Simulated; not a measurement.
# Ge (Fd-3m): notebook

One crystal, Ge, is run at these levels: PBE+D4; tasks: single point, equation of state.

Everything below comes from runs of the program. Logs are shortened: lines on timing, memory, paths and dates and some standing lists are left out, and cuts for length are marked.

**1. Starting point**

Symmetry: Fd-3m, No. 227, cubic system. Conventional cell: a = 5.658 Å, b = 5.658 Å, c = 5.658 Å, α = 90.00°, β = 90.00°, γ = 90.00°. Ge (site symmetry -43m) has 4 Ge at 2.45 Å as nearest neighbours.

**2. Single point, PBE+D4, collinear spin, ferromagnetic start, 21.28 Å³/atom (volume scaled by 0.94)**

input.yaml

```yaml
crystal:
  lattice:
    - [0.0, 2.7711609388, 2.7711609388]
    - [2.7711609388, 0.0, 2.7711609388]
    - [2.7711609388, 2.7711609388, 0.0]
  atoms:
    - { symbol: Ge, position: [0.75, 0.75, 0.75], spin: 1.0 }
    - { symbol: Ge, position: [0.5, 0.5, 0.5] }
kpoints:
  mp_grid: { grid: [8, 8, 8] }
scf:
  occupations: { method: fermi_dirac, width: 0.1 }
hamiltonian:
  xc: pbe
  dispersion: d4
  pseudopotentials: { kind: all_electron, lapw: { basis_error: 0.001 } }
magnetization:
  spin_polarized: true
  initial_magnetization: 1.0
  spin_locking: { lock_magnetization: hard }
output:
  forces: true
  stress: true
  eigenvalues: true
```

Potentials or basis: all-electron LAPW, scalar-relativistic.

Started as:

```bash
$ dft run input.yaml --threads 1 --pin off --max-ram 2560MiB --backend cpu --events-out ev --progress --plain --runs-dir out
```

Log:

```text
Warning: RAYON_NUM_THREADS=1 ignored (pool sized by the plan → 1); use --threads N
LAPW: plane waves up to 9.351 Å⁻¹, error target 1.0e-3 eV per atom; small_component_spin mean_spin; Ge in spheres of 1.200 Å, 22 of its electrons in bands, Dirac shells [] (how accurate: hamiltonian.pseudopotentials.lapw.basis_error, Limitations)
Engine: dft, x86_64-unknown-linux-gnu
Pseudopotentials: kind: all_electron
Pseudopotential: Ge, LAPW, valence charge 22, lapw/all_electron/scalar/gaussian/Ge, Koelling and Harmon's equation, gaussian nucleus
Functional definition: PBE
  parameter kappa = 0.804
  parameter beta = 0.06672455060314922
  exchange = pbe_x(kappa = kappa, mu = beta*pi^2/3)
  correlation = pbe_c(beta = beta)
Crystal: 2 atoms, lattice volume = 42.561 Å³
Basis set: ecut = 333.11779016249386 eV, 609 PW (Γ), exchange–correlation at level 2
Bands: 27, of which v1, the nominal top of the filled ones, is band 22 counted from 1 (21 counted from 0)
Symmetry: 24 space group operations
Space group: F-43m (ITA 216), of the structure as read, at distance tolerance 3.5e-5 Å
Magnetic group: BNS 216.74 (UNI 1576), of the structure as read, at distance tolerance 3.5e-5 Å
k-points: 29 of 512 (time reversal used)
Non-local potential: Ge, projectors of the file, none
Initial density: superposition of atomic densities (chi_scale 0.1, normalization cell)
Starting moments: Σ|m| = 1 μB on 1 of 2 sites
Initial wavefunctions: plane waves of lowest kinetic energy (no species holds an atomic orbital)
Functional: x = pbe(κ = 0.804, μ = 0.2195149727645171), c = pbe(β = 0.06672455060314922)
iter 1 solved again at ethr=5.56e-4 eV; its pass at ethr=1.00e-1 eV (dr2=2.45e-1 eV) is discarded
SCF iter   1: F=—  HF=-114231.999201 eV  |F-HF|=—  |Δ(HF+E_count)|=         —  Δρ=1.33e-2 (↑1.33e-2 ↓1.22e-2)  dr2=2.46e-1  dr2_m=6.72e-3  M=1.000 μB ∫|m|=1.001 μB  β_m=0.30  ethr=5.56e-4  ⟨swp⟩=2.6  Hψ=9693  notcnv=0
preconditioner: auto → Kerker (q_TF=auto, 2.743 Å⁻¹)  [metal: Δε(μ)=0.088 eV  Ē_g=24.214 eV  σ=0.100 eV  W_gap=0.21  n_scr=14 (ndim 8)  ℏωp=30.1 eV  f_vac=0.058  D(μ)=1.25/eV (n_scr^D=14)]
spin=Collinear: Kerker preconditioning applied to the charge; magnetization (m = ρ↑ − ρ↓) channel mixes plain (no charge-response kernel on spin).
SCF iter   2: F=—  HF=-114231.988500 eV  |F-HF|=—  |Δ(HF+E_count)|=   1.07e-2  Δρ=1.08e-2 (↑1.08e-2 ↓9.92e-3)  dr2=1.87e-1  dr2_m=4.03e-3  M=1.000 μB ∫|m|=1.000 μB  β_m=0.65  ethr=5.56e-4  ⟨swp⟩=2.0  Hψ=4377  notcnv=0
SCF iter   3: F=—  HF=-114231.982504 eV  |F-HF|=—  |Δ(HF+E_count)|=   6.00e-3  Δρ=3.63e-3 (↑3.55e-3 ↓3.63e-3)  dr2=3.73e-2  dr2_m=1.94e-4  M=1.000 μB ∫|m|=1.000 μB  β_m=0.59  ethr=4.25e-4  ⟨swp⟩=2.0  Hψ=4612  notcnv=0
SCF iter   4: F=—  HF=-114231.967442 eV  |F-HF|=—  |Δ(HF+E_count)|=   1.51e-2  Δρ=1.84e-3 (↑1.51e-3 ↓1.84e-3)  dr2=9.51e-3  dr2_m=3.97e-5  M=1.000 μB ∫|m|=1.000 μB  β_m=0.80  ethr=8.48e-5  ⟨swp⟩=2.0  Hψ=4378  notcnv=0
iter 5 solved again at ethr=1.75e-6 eV; its pass at ethr=2.16e-5 eV (dr2=7.72e-4 eV) is discarded
SCF iter   5: F=—  HF=-114231.966285 eV  |F-HF|=—  |Δ(HF+E_count)|=         —  Δρ=5.92e-4 (↑5.46e-4 ↓5.92e-4)  dr2=7.70e-4  dr2_m=5.40e-6  M=1.000 μB ∫|m|=1.000 μB  β_m=0.90  ethr=1.75e-6  ⟨swp⟩=2.0  Hψ=7591  notcnv=0
the basis was enlarged: its passes take 123.9 KiB over the memory plan, 2 of 2 planned eigensolver slots
SCF iter   6: F=—  HF=-114231.966902 eV  |F-HF|=—  |Δ(HF+E_count)|=   6.17e-4  Δρ=1.73e-4 (↑1.73e-4 ↓1.66e-4)  dr2=4.66e-5  dr2_m=3.35e-7  M=1.000 μB ∫|m|=1.000 μB  β_m=0.95  ethr=1.75e-6  ⟨swp⟩=3.0  Hψ=4615  notcnv=0
SCF iter   7: F=—  HF=-114231.966968 eV  |F-HF|=—  |Δ(HF+E_count)|=   6.59e-5  Δρ=2.18e-5 (↑2.18e-5 ↓2.13e-5)  dr2=5.95e-7  dr2_m=1.92e-8  M=1.000 μB ∫|m|=1.000 μB  β_m=0.92  ethr=1.06e-7  ⟨swp⟩=3.0  Hψ=4632  notcnv=0
SCF iter   8: F=—  HF=-114231.966970 eV  |F-HF|=—  |Δ(HF+E_count)|=   1.89e-6  Δρ=1.04e-5 (↑1.04e-5 ↓8.81e-6)  dr2=1.13e-7  dr2_m=4.18e-9  M=1.000 μB ∫|m|=1.000 μB  β_m=0.92  ethr=1.35e-9  ⟨swp⟩=3.0  Hψ=4632  notcnv=0
SCF iter   9: F=—  HF=-114231.966970 eV  |F-HF|=—  |Δ(HF+E_count)|=   4.92e-7  Δρ=4.73e-6 (↑4.37e-6 ↓4.73e-6)  dr2=2.52e-8  dr2_m=6.19e-10  M=1.000 μB ∫|m|=1.000 μB  β_m=0.96  ethr=2.56e-10  ⟨swp⟩=3.0  Hψ=4634  notcnv=0
SCF iter  10: F=-114231.966970 eV  HF=-114231.966970 eV  |F-HF|=1.05e-9  |Δ(HF+E_count)|=   8.86e-8  Δρ=7.49e-7 (↑7.49e-7 ↓7.10e-7)  dr2=7.38e-10  dr2_m=1.40e-11  M=1.000 μB ∫|m|=1.000 μB  ethr=5.73e-11  ⟨swp⟩=3.0  Hψ=4632  notcnv=0
SCF 1 converged in 10 iterations: F = -114231.966970 eV  dr2 = 7.38e-10
SCF converged after 10 iterations
Stability checked in part: among states of this total moment the steps that led to this state did not find it unstable. No probe was made; neither looks for a lower state of another moment (fixed_total_moment; see scf.lower_state_search)
Magnetization: 1.0000 μB (22.5000 up, 21.5000 down)
Absolute magnetization: 1.0001 μB (∫|ρ↑−ρ↓|)
Spin contamination: 0.0002 ħ² per cell (⟨S²⟩ above its minimum at these occupations)
Per-site moments (μB) at R_I (Å): [(0.2632178514468677, 1.199947867607343), (0.26321676673777894, 1.199947867607343)]
Free energy (F): -114231.966970 eV
Harris-Foulkes:  -114231.966970 eV  (|F-HF|=1.05e-9)
Internal energy: -114231.925903 eV  (E = F + TS)
E sigma→0 (E₀):  -114231.946437 eV
Entropy (-TS):   -0.041066 eV (-20.533 meV/atom)
Fermi energy:    10.754518 (↑ 12.406298, ↓ 9.102738) eV
--- Per-component energies (eV) ---
  E_band       = -2054.483921
  E_kinetic    = 116636.806927
  E_xc         = -4341.651721
  E_electrostatic = -226526.385337  (all electrons and nuclei)
  E_disp       = -0.695772  (pairwise vdW)
  E_smearing   = -0.041066  (= −TS)
  E_closure    = 0.000000  (closes the sum)
  E_atoms      = -114223.599835  (free atoms, spherical and without spin; not in F)
  Σ components = -114231.966970   (vs F -114231.966970, Δ=0.00e0)
  Basis errors (estimates in eV, not in F): energy 4.4e-4 per atom: plane waves 4.1e-4 (2.4e-4 summed), levels above the bands 5.7e-28, relativity 6.7e-8, radial functions 3.0e-5, core shells 3.4e-11; eigenvalues (radial functions only) 5.8e-7; not estimated: angular momenta, meshes, grids; target (lapw.basis_error) 1.0e-3; muffin-tin radii Ge 1.200 Å
--- Forces (eV/Å), atoms counted from 1 ---
  atom   1  Ge     0.00000000    -0.00000000    -0.00000000
  atom   2  Ge    -0.00000000     0.00000000    -0.00000000
  max |Σ_I F_I| component: 3.47e-18 eV/Å
--- Stress (GPa, compression-positive) ---
       10.914829      -0.000000      -0.000000
       -0.000000      10.914829       0.000000
       -0.000000       0.000000      10.914829
  P = ⅓ Tr σ = 10.9148 GPa (109.148 kbar)
--- Band table (eV; the first three rows and the last of 58) ---
  k-point 0 ↑: bands = ["-153.1116", "-153.1083", "-100.2484", "-100.2484", "-100.2484", "-100.2368", "-100.2368", "-100.2368", "-14.2011", "-14.2011", "-14.2011", "-14.1562", "-14.1562", "-13.9085", "-13.9085", "-13.9085", "-13.8865", "-13.8865", "-2.6886", "10.5595", "10.5595", "10.5595", "11.1924", "13.1820", "13.1820", "13.1820", "17.0450"]
  k-point 1 ↑: bands = ["-153.1115", "-153.1084", "-100.2485", "-100.2485", "-100.2482", "-100.2370", "-100.2367", "-100.2367", "-14.2105", "-14.2105", "-14.1982", "-14.1427", "-14.1427", "-13.9204", "-13.9204", "-13.9120", "-13.8767", "-13.8767", "-2.4867", "8.2810", "10.2003", "10.2003", "11.9181", "13.6597", "13.6597", "14.2711", "18.0381"]
  k-point 2 ↑: bands = ["-153.1113", "-153.1086", "-100.2488", "-100.2488", "-100.2478", "-100.2375", "-100.2364", "-100.2364", "-14.2223", "-14.2223", "-14.1910", "-14.1222", "-14.1222", "-13.9355", "-13.9355", "-13.9209", "-13.8657", "-13.8657", "-1.8991", "5.7621", "9.6190", "9.6190", "11.4694", "14.3109", "14.3109", "16.5505", "18.6398"]
  k-point 28 ↓: bands = ["-153.0754", "-153.0754", "-100.2115", "-100.2115", "-100.2043", "-100.2043", "-100.1971", "-100.1971", "-14.1875", "-14.1875", "-14.0237", "-14.0237", "-13.9661", "-13.9661", "-13.9286", "-13.9286", "-13.7675", "-13.7675", "2.0056", "2.0056", "6.8844", "6.8844", "15.6431", "15.6431", "15.8655", "15.8655", "22.5623"]
```

Run time: 25 s. Hardware: 1 thread of Intel Xeon Platinum 8488C (Sapphire Rapids), shared host; peak memory 0.42 GiB.

What came out:

```yaml
Free_energy: -114231.9670 eV
Pressure: 10.9 GPa
Absolute_moment: 1.00 μB per cell
Site_moments: Ge +0.26 μB
```

Caveat: the total moment is fixed, so each spin has its own Fermi level.

**3. Single point, PBE+D4, collinear spin, ferromagnetic start, 21.73 Å³/atom (volume scaled by 0.96)**

input.yaml: that of step 2 with these lines changed.

```diff
@@ -2,5 +2,5 @@
   lattice:
-    - [0.0, 2.7711609388, 2.7711609388]
-    - [2.7711609388, 0.0, 2.7711609388]
-    - [2.7711609388, 2.7711609388, 0.0]
+    - [0.0, 2.7906767997, 2.7906767997]
+    - [2.7906767997, 0.0, 2.7906767997]
+    - [2.7906767997, 2.7906767997, 0.0]
   atoms:
```

Potentials or basis: all-electron LAPW, scalar-relativistic.

Started as:

```bash
$ dft run input.yaml --threads 1 --pin off --max-ram 2560MiB --backend cpu --events-out ev --progress --plain --runs-dir out
```

It took 25 s on 1 thread of Intel Xeon Platinum 8488C (Sapphire Rapids), shared host; peak memory 0.42 GiB.

It converged, with:

| Property | Result |
| --- | --- |
| Free energy | -114232.0234 eV |
| Pressure | 9.1 GPa |
| Absolute moment | 1.00 μB per cell |
| Site moments | Ge +0.27 μB |

Caveat: the total moment is fixed, so each spin has its own Fermi level.

**4. Single point, PBE+D4, collinear spin, ferromagnetic start, 22.19 Å³/atom (volume scaled by 0.98)**

input.yaml: that of step 3 with these lines changed.

```diff
@@ -2,5 +2,5 @@
   lattice:
-    - [0.0, 2.7906767997, 2.7906767997]
-    - [2.7906767997, 0.0, 2.7906767997]
-    - [2.7906767997, 2.7906767997, 0.0]
+    - [0.0, 2.8099234548, 2.8099234548]
+    - [2.8099234548, 0.0, 2.8099234548]
+    - [2.8099234548, 2.8099234548, 0.0]
   atoms:
```

Started as:

```bash
$ dft run input.yaml --threads 1 --pin off --max-ram 2560MiB --backend cpu --events-out ev --progress --plain --runs-dir out
```

Run time: 24 s. Hardware: 1 thread of Intel Xeon Platinum 8488C (Sapphire Rapids), shared host; peak memory 0.42 GiB.

It converged, with:

```yaml
Free_energy: -114232.0700 eV
Pressure: 7.4 GPa
Absolute_moment: 1.00 μB per cell
Site_moments: Ge +0.27 μB
```

Caveat: the total moment is fixed, so each spin has its own Fermi level.

**5. Single point, PBE+D4, collinear spin, ferromagnetic start, 22.64 Å³/atom**

input.yaml: that of step 4 with these lines changed.

```diff
@@ -2,5 +2,5 @@
   lattice:
-    - [0.0, 2.8099234548, 2.8099234548]
-    - [2.8099234548, 0.0, 2.8099234548]
-    - [2.8099234548, 2.8099234548, 0.0]
+    - [0.0, 2.82891, 2.82891]
+    - [2.82891, 0.0, 2.82891]
+    - [2.82891, 2.82891, 0.0]
   atoms:
```

Started as:

```bash
$ dft run input.yaml --threads 1 --pin off --max-ram 2560MiB --backend cpu --events-out ev --progress --plain --runs-dir out
```

Wall time 24 s (1 thread of Intel Xeon Platinum 8488C (Sapphire Rapids), shared host); peak memory 0.42 GiB.

The run converged. Its results:

* Free energy: -114232.1078 eV
* Pressure: 6.0 GPa
* Absolute moment: 1.00 μB per cell
* Site moments: Ge +0.27 μB

Caveat: the total moment is fixed, so each spin has its own Fermi level.

**6. Single point, PBE+D4, collinear spin, ferromagnetic start, 23.09 Å³/atom (volume scaled by 1.02)**

input.yaml: that of step 5 with these lines changed.

```diff
@@ -2,5 +2,5 @@
   lattice:
-    - [0.0, 2.82891, 2.82891]
-    - [2.82891, 0.0, 2.82891]
-    - [2.82891, 2.82891, 0.0]
+    - [0.0, 2.8476450493, 2.8476450493]
+    - [2.8476450493, 0.0, 2.8476450493]
+    - [2.8476450493, 2.8476450493, 0.0]
   atoms:
```

Potentials or basis: all-electron LAPW, scalar-relativistic.

Started as:

```bash
$ dft run input.yaml --threads 1 --pin off --max-ram 2560MiB --backend cpu --events-out ev --progress --plain --runs-dir out
```

Wall time 23 s (1 thread of Intel Xeon Platinum 8488C (Sapphire Rapids), shared host); peak memory 0.42 GiB.

It converged, with:

```
Free energy     : -114232.1376 eV
Pressure        : 4.6 GPa
Absolute moment : 1.00 μB per cell
Site moments    : Ge +0.28 μB
```

Caveat: the total moment is fixed, so each spin has its own Fermi level.

**7. Single point, PBE+D4, collinear spin, ferromagnetic start, 23.54 Å³/atom (volume scaled by 1.04)**

input.yaml: that of step 6 with these lines changed.

```diff
@@ -2,5 +2,5 @@
   lattice:
-    - [0.0, 2.8476450493, 2.8476450493]
-    - [2.8476450493, 0.0, 2.8476450493]
-    - [2.8476450493, 2.8476450493, 0.0]
+    - [0.0, 2.8661367691, 2.8661367691]
+    - [2.8661367691, 0.0, 2.8661367691]
+    - [2.8661367691, 2.8661367691, 0.0]
   atoms:
```

Started as:

```bash
$ dft run input.yaml --threads 1 --pin off --max-ram 2560MiB --backend cpu --events-out ev --progress --plain --runs-dir out
```

Wall time 24 s (1 thread of Intel Xeon Platinum 8488C (Sapphire Rapids), shared host); peak memory 0.41 GiB.

Results (log left out):

```yaml
Free_energy: -114232.1601 eV
Pressure: 3.4 GPa
Absolute_moment: 1.00 μB per cell
Site_moments: Ge +0.28 μB
```

Caveat: the total moment is fixed, so each spin has its own Fermi level.

**8. Single point, PBE+D4, collinear spin, ferromagnetic start, 24.00 Å³/atom (volume scaled by 1.06)**

input.yaml: that of step 7 with these lines changed.

```diff
@@ -2,5 +2,5 @@
   lattice:
-    - [0.0, 2.8661367691, 2.8661367691]
-    - [2.8661367691, 0.0, 2.8661367691]
-    - [2.8661367691, 2.8661367691, 0.0]
+    - [0.0, 2.8843929095, 2.8843929095]
+    - [2.8843929095, 0.0, 2.8843929095]
+    - [2.8843929095, 2.8843929095, 0.0]
   atoms:
```

Started as:

```bash
$ dft run input.yaml --threads 1 --pin off --max-ram 2560MiB --backend cpu --events-out ev --progress --plain --runs-dir out
```

Wall time 24 s (1 thread of Intel Xeon Platinum 8488C (Sapphire Rapids), shared host); peak memory 0.41 GiB.

It converged, with:

* Free energy: -114232.1760 eV
* Pressure: 2.3 GPa
* Absolute moment: 1.00 μB per cell
* Site moments: Ge +0.28 μB

Caveat: the total moment is fixed, so each spin has its own Fermi level.

**9. Equation of state, PBE+D4, collinear spin, ferromagnetic start**

Potentials or basis: all-electron LAPW, scalar-relativistic.

This step only gathers the single runs of the series.

Results:

* Equilibrium volume: 25.08 Å³/atom (rough: see the caveat)
* Bulk modulus: 47 GPa (rough)

Energy against volume, from the lowest point:
```tsv
volume (Å³/atom)	energy (meV/atom)
21.281	104.52
21.733	76.30
22.186	52.99
22.639	34.09
23.092	19.20
23.545	7.95
23.997	0.00
```

Caveat: the minimum lies near or beyond the end of the volumes run; the total moment is fixed, so each spin has its own Fermi level.
